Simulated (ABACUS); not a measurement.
**BiBrO under changes of volume**

One of the cells (20.644 Å³/atom); the others are scaled copies at fixed shape and fractional positions:

```
Bi Br O
1.0
     3.91600    0.00000    0.00000
     0.00000    3.91600    0.00000
     0.00000    0.00000    8.07700
Bi Br O
2 2 2
Direct
  0.50000 0.00000 0.84600
  0.00000 0.50000 0.15400
  0.50000 0.00000 0.34700
  0.00000 0.50000 0.65300
  0.50000 0.50000 0.00000
  0.00000 0.00000 0.00000
```

* Program: ABACUS 3.10.1
* Functional: PBEsol
* Potentials or basis: PseudoDojo NC SR 0.4.1 PBEsol standard
* Cutoff: 1143 eV
* Density cutoff: 4572 eV
* Basis: plane waves
* k mesh: 7 × 7 × 4
* Occupations: fermi-dirac, width 0.05 eV
* Spin: no spin polarisation

```csv
volume (Å³/atom),energy over the lowest point (meV/atom),pressure (GPa),gap on the mesh (eV),largest force (eV/Å)
19.405,26.66,6.9,2.08,1.054
19.818,12.11,4.5,2.08,0.764
20.231,3.43,2.3,2.08,0.497
20.644,0.00,0.4,2.08,0.248
21.056,1.28,-1.4,2.07,0.196
21.469,?,?,?,?
21.882,16.03,-4.3,2.04,0.386
```

Task: What does the run at 21.469 Å³/atom give?

Result: Energy over the lowest point 6.77 meV/atom; pressure -2.9 GPa; gap on the mesh 2.06 eV; largest force 0.258 eV/Å.

Worked out: A Birch-Murnaghan fit of order 3 (a polynomial in V^(-2/3)) to the other rows has its minimum at 20.73 Å³/atom with B0 = V·E''(V) = 89 GPa and B' = 4.5 at fixed shape and positions, which overstates the stiffness. It gives 6.76 meV/atom at 21.469 Å³/atom, against the run's 6.77, and -dE/dV = -2.9 GPa, against -2.9. A parabola through the other rows of the gap, of slope -0.736 eV per unit of ln V there, gives 2.06 eV, against the run's 2.06.

Energies are extrapolated to zero smearing.

Caveats: spin-orbit coupling is left out, which as a rule narrows the gap of such compounds by several tenths of an eV; an odd mesh through Γ misses points on the zone boundary, where band edges often lie; forces of over 1 eV/Å show positions far from the minimum, so gaps and moduli don't describe the material at rest (some runs).

Time and hardware: 7 timed runs behind this (PBEsol equation of state; inputs of 6 atoms) took 2.4 to 2.8 min of wall time each (median 2.6 min), on 4 MPI ranks of AMD EPYC 7571. Launch command: `OMP_NUM_THREADS=1 mpirun -np 4 abacus > log`. The hosts were shared, so the times are rough.
